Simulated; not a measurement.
# KNbO3 (P4mm): scan of the energy under strain, by script

The task is a scan of the energy under strain, for KNbO3 (P4mm).

Program: an electronic-structure code, driven from Python. Level of theory: DFT PBE, plane waves, PAW. These are calculated values, not measurements.

## Step 1: The structure

The structure is tetragonal, space group P4mm (No. 99). The conventional cell has a = 3.996 Å, b = 3.996 Å, c = 4.063 Å, α = 90.00°, β = 90.00°, γ = 90.00°. K (site symmetry 4mm) has 12 O at 2.79 to 2.91 Å as nearest neighbours. Around Nb (site symmetry 4mm) lie 6 O at 1.85 to 2.21 Å. Around O (site symmetry 4mm) lie 2 Nb at 1.85 to 2.21 Å. Around O (site symmetry 2mm) lie 2 Nb at 2.00 Å and 4 K at 2.79 to 2.91 Å.

No structure file is read: the coordinates are typed or built in the script.

## Step 2: The code

run_strain.py

```python
"""Energy of KNbO3 under tetragonal strain, ions carried with the cell."""

import dft as az
import numpy as np
from tabulate import tabulate

vectors0 = np.array([
    [3.996, 0.0, 0.0],
    [0.0, 3.996, 0.0],
    [0.0, 0.0, 4.063],
])
sites = [
    ("K", [0.0, 0.0, 0.018]),
    ("Nb", [0.5, 0.5, 0.5]),
    ("O", [0.5, 0.5, 0.044]),
    ("O", [0.5, 0.0, 0.54]),
    ("O", [0.0, 0.5, 0.54]),
]


def make_crystal(cell):
    crystal = az.Crystal(lattice=az.Lattice.of(cell))
    for symbol, position in sites:
        crystal = crystal.atom(symbol, position)
    return crystal

# clamped ions: the fractional positions stay as typed
values = np.linspace(-0.03, 0.03, 5)
energies = []
for d in values:
    strain = np.diag([d, d, (1 + d) ** -2 - 1])
    cell = vectors0 @ (np.eye(3) + strain)
    base = (
        make_crystal(cell).calculation()
        .occupations("fermi_dirac", width=0.05)
        .basis(520)
        .kpoints(6, 6, 6)
        .stress()
    )
    summary = base.run(threads=1).report
    energies.append(summary["free_energy_ev"] / len(sites))
    s = summary["stress_gpa"]
    print(f"d = {d:+.4f}  stress xx yy zz xy (GPa, compression positive): {s[0][0]:8.3f} {s[1][1]:8.3f} {s[2][2]:8.3f} {s[0][1]:8.3f}")
energies = np.array(energies)

print(tabulate(zip(values, 1000 * (energies - energies.min())), headers=["strain", "dE (meV/atom)"], floatfmt=".3f"))
curvature = 2 * np.polyfit(values, energies, 3)[1]
volume = abs(np.linalg.det(vectors0)) / len(sites)
print(f"d2E/dd2 over the volume: {curvature / volume * 160.21766:.1f} GPa")
```

## Step 3: What the engine is handed

The package turns the script's settings into the engine's input (first run):

```yaml
crystal:
  lattice:
    - [3.87612, 0.0, 0.0]
    - [0.0, 3.87612, 0.0]
    - [0.0, 0.0, 4.31820597300457]
  atoms:
    - { symbol: K, position: [0.0, 0.0, 0.018] }
    - { symbol: Nb, position: [0.5, 0.5, 0.5] }
    - { symbol: O, position: [0.5, 0.5, 0.044] }
    - { symbol: O, position: [0.5, 0.0, 0.54] }
    - { symbol: O, position: [0.0, 0.5, 0.54] }
basis:
  ecutwfc: 520.0
kpoints:
  mp_grid:
    grid: [6, 6, 6]
scf:
  occupations:
    method: fermi_dirac
    width: 0.05
output:
  stress: true
```

## Step 4: The run

Command:

```console
python run_strain.py
```

What it wrote:

```text
d = -0.0300  stress xx yy zz xy (GPa, compression positive):   13.261   13.261   -9.966    0.000
d = -0.0150  stress xx yy zz xy (GPa, compression positive):    7.393    7.393   -3.425    0.000
d = +0.0000  stress xx yy zz xy (GPa, compression positive):    2.406    2.406    5.114    0.000
d = +0.0150  stress xx yy zz xy (GPa, compression positive):   -1.844   -1.844   15.978    0.000
d = +0.0300  stress xx yy zz xy (GPa, compression positive):   -5.506   -5.506   29.474    0.000
  strain    dE (meV/atom)
--------  ---------------
  -0.030           52.766
  -0.015           10.244
   0.000            0.000
   0.015           24.329
   0.030           86.563
d2E/dd2 over the volume: 1913.6 GPa
```

It took 34 s on 1 thread of Arm Neoverse V1, shared host; peak memory 0.42 GiB.

## Step 5: What changed from run to run

The engine's inputs for some of the other runs:

Run 2, against run 1:

```diff
@@ -3,3 +3,3 @@
-    - [3.87612, 0.0, 0.0]
-    - [0.0, 3.87612, 0.0]
-    - [0.0, 0.0, 4.31820597300457]
+    - [3.93606, 0.0, 0.0]
+    - [0.0, 3.93606, 0.0]
+    - [0.0, 0.0, 4.187688422788528]
```

Run 3, against run 1:

```diff
@@ -3,3 +3,3 @@
-    - [3.87612, 0.0, 0.0]
-    - [0.0, 3.87612, 0.0]
-    - [0.0, 0.0, 4.31820597300457]
+    - [3.996, 0.0, 0.0]
+    - [0.0, 3.996, 0.0]
+    - [0.0, 0.0, 4.063]
```

Run 4, against run 1:

```diff
@@ -3,3 +3,3 @@
-    - [3.87612, 0.0, 0.0]
-    - [0.0, 3.87612, 0.0]
-    - [0.0, 0.0, 4.31820597300457]
+    - [4.05594, 0.0, 0.0]
+    - [0.0, 4.05594, 0.0]
+    - [0.0, 0.0, 3.943798684753331]
```

## Step 6: What each run gave

One row for each of the 5 runs:

| run | strain | energy from run 3 (meV/atom) | pressure (GPa) | SCF cycles | CPU time (s) |
| --- | --- | --- | --- | --- | --- |
| 1 | -0.030 | 52.77 | 5.52 | 7 | 7.1 |
| 2 | -0.015 | 10.24 | 3.79 | 7 | 6.7 |
| 3 | 0.000 | 0.00 | 3.31 | 6 | 6.5 |
| 4 | 0.015 | 24.33 | 4.10 | 6 | 6.3 |
| 5 | 0.030 | 86.56 | 6.15 | 7 | 6.9 |

## Step 7: Outcome

| quantity | value |
| --- | --- |
| curvature under the strain | 1913.6 GPa |
| runs compared | 5 |
| range of energy | 86.56 meV/atom |
| lowest point, strain | 0.000 |

In words: Against the unstrained cell the energy per atom changes by +52.77 meV at one end of the scan and +86.56 meV at the other, and its second derivative over the volume is 1913.6 GPa. No spin polarisation was allowed. The curvature belongs to this strain pattern and to the cell's stress; it equals a single elastic constant only for simple patterns. No functional is typed, so the default, PBE, holds. The ions keep their fractional positions (clamped ions).
